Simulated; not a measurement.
Crystal: MoPt.

```
Pt Mo
1.0
     2.82147    0.00000    0.00000
    -1.41074    2.44347    0.00000
     0.00000    0.00000    4.52709
Pt Mo
1 1
Direct
  0.33333 0.66667 0.50000
  0.66667 0.33333 0.00000
```

The cell comes from a database or a generator and needn't be the stable form of this composition.

| Item | Value |
| --- | --- |
| Program | unnamed code |
| Task | single point |
| Functional | PBEsol |
| Potentials or basis | all-electron LAPW, scalar-relativistic |
| Cutoff | 259 eV (chosen from the basis error) |
| Basis error allowed | 0.001 eV/atom |
| k mesh | 11 × 11 × 6 |
| Occupations | fermi-dirac, width 0.05 eV |
| Spin | no spin polarisation |

On this cell: pressure -10.9 GPa; largest force under 0.003 eV/Å; band gap on the k mesh none (metal or under the smearing width).

The same run follows on a disturbed copy (atoms moved at random, drawn with an rms of 0.05 Å):

```
Pt Mo
1.0
     2.82147    0.00000    0.00000
    -1.41074    2.44347    0.00000
     0.00000    0.00000    4.52709
Pt Mo
1 1
Cartesian
  0.0150 1.6379 2.2794
  1.4444 0.8088 0.0595
```

Problem. What changes?

Solution. The energy (extrapolated to zero smearing) moves by +5.0 meV/atom; pressure -10.6 GPa; largest force 0.413 eV/Å; band gap on the k mesh none (metal or under the smearing width).

Forces on the atoms (eV/Å):
```
Pt   0.092 -0.071  0.396
Mo  -0.092  0.071 -0.396
```

Stress tensor (GPa, compression positive):
```
-11.14   0.23   0.10
  0.23 -10.77  -0.08
  0.10  -0.08  -9.90
```

Cost: of two timed runs behind this (PBEsol single point; inputs of 2 atoms), the shorter took 48 s of wall time and the longer 4.3 min, on one thread of Arm Neoverse V2. Launch command: `dft run input.yaml --threads 1 --pin off --max-ram 3072MiB --backend cpu --events-out ev --progress --plain --runs-dir out`. The hosts were shared, so the times are rough. The program was a development build.
